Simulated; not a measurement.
Input and command of a calculation (plane waves; scalar-relativistic PAW potentials unless the input names others):

```yaml
crystal:
  lattice:
    - [-1.6995450327, 1.6997457086, 2.3096829868]
    - [1.6995450327, -1.6997457086, 2.3096829868]
    - [1.6995450327, 1.6997457086, -2.3096829868]
  atoms:
    - { symbol: sn, position: [0.0, 0.0, 0.0] }
basis:
  ecutwfc: 420
kpoints:
  mp_grid: { grid: [26, 26, 26] }
hamiltonian:
  xc: pbe
  dispersion: d3bj
scf:
  occupations: { method: gaussian, width: 0.15 }
  max_iter: 50
output:
  forces: true
  eigenvalues: true
  stress: true
```

```bash
dft run input.yaml --threads 1 --pin off --max-ram 2560MiB --backend cpu --events-out ev --progress --plain --runs-dir out
```

Question: What will the program do with this input?

Answer: The program refuses it, because of an unknown element (crystal.atoms[0].symbol: "Sn" → "sn"). With the sound run's settings it is accepted.

Abridged log:
```
Error: YAML parse error: error: line 7 column 17: `sn` is not an element symbol (H … Og, case-exact)
 --> <input>:7:17
  |
5 |     - [1.6995450327, 1.6997457086, -2.3096829868]
6 |   atoms:
7 |     - { symbol: sn, position: [0.0, 0.0, 0.0] }
  |                 ^ `sn` is not an element symbol (H … Og, case-exact)
8 | basis:
9 |   ecutwfc: 420
  |
```